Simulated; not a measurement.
## S in place of Te: HfTe3 and HfS3

Theory: DFT PBE, scalar-relativistic, plane waves, PAW. All cells share a 420 eV cutoff and Γ-centred k meshes spaced at most about 0.3 Å⁻¹ (about 0.25 or finer for metals, 2π included). No spin polarisation.

Formation energies are uncorrected and refer to the elements' standard structures at the same level.

HfTe3 in the BiF3 (D0_3) type (Fm-3m (No. 225); invented) has a = 7.420 Å, 25.53 Å³/atom, shortest distance 3.21 Å (Hf–Te and Te–Te), formation energy 0.01 eV/atom, no gap on its mesh:

```cif
data_structure
_symmetry_space_group_name_H-M 'P 1'
_symmetry_Int_Tables_number 1
_cell_length_a 5.2469
_cell_length_b 5.2469
_cell_length_c 5.2469
_cell_angle_alpha 60.000
_cell_angle_beta 60.000
_cell_angle_gamma 60.000
_cell_volume 102.14
loop_
_atom_site_label
_atom_site_type_symbol
_atom_site_fract_x
_atom_site_fract_y
_atom_site_fract_z
_atom_site_occupancy
Hf1 Hf 0.00000 0.00000 0.00000 1
Te1 Te 0.50000 0.50000 0.50000 1
Te2 Te 0.25000 0.25000 0.25000 1
Te3 Te 0.75000 0.75000 0.75000 1
```

**Question.** The element S takes the place of Te, and the cell is relaxed in the same type. What changes?

**Answer.** HfS3 (invented) has a = 6.433 Å, 16.64 Å³/atom, shortest distance 2.79 Å (Hf–S and S–S), formation energy -0.26 eV/atom, no gap on its mesh. The volume per atom changes by -34.8 % and the formation energy by -0.27 eV/atom (from unrounded values). The covalent radius goes from 1.38 Å (Te) to 1.05 Å (S), a change of -0.33 Å, and the nearest contact of that site goes from 3.21 Å (Te–Hf) to 2.79 Å (S–Hf); the electronegativity goes from 2.10 to 2.58. The lowest form of HfTe3 computed here is another, P2_1/m (Materials Project), 0.63 eV/atom lower. That form is held by weak contacts, which a level without dispersion describes poorly. The lowest form of HfS3 computed here is another, P2_1/m (Materials Project), 0.94 eV/atom lower. That form is held by weak contacts, which a level without dispersion describes poorly.

```
Hf S
1.0
     0.00000    3.21647    3.21647
     3.21647    0.00000    3.21647
     3.21647    3.21647    0.00000
Hf S
1 3
Direct
  0.50000 0.50000 0.50000
  0.25000 0.25000 0.25000
  0.00000 0.00000 0.00000
  0.75000 0.75000 0.75000
```

These runs have no spin–orbit coupling, which can matter for Hf and Te. The reference forms of S and Te are held partly by dispersion forces, which this level lacks. A cell with a lower form of its own composition isn't stable at this level. Some types were kept out of the candidates beforehand, so the set may lack a known form.
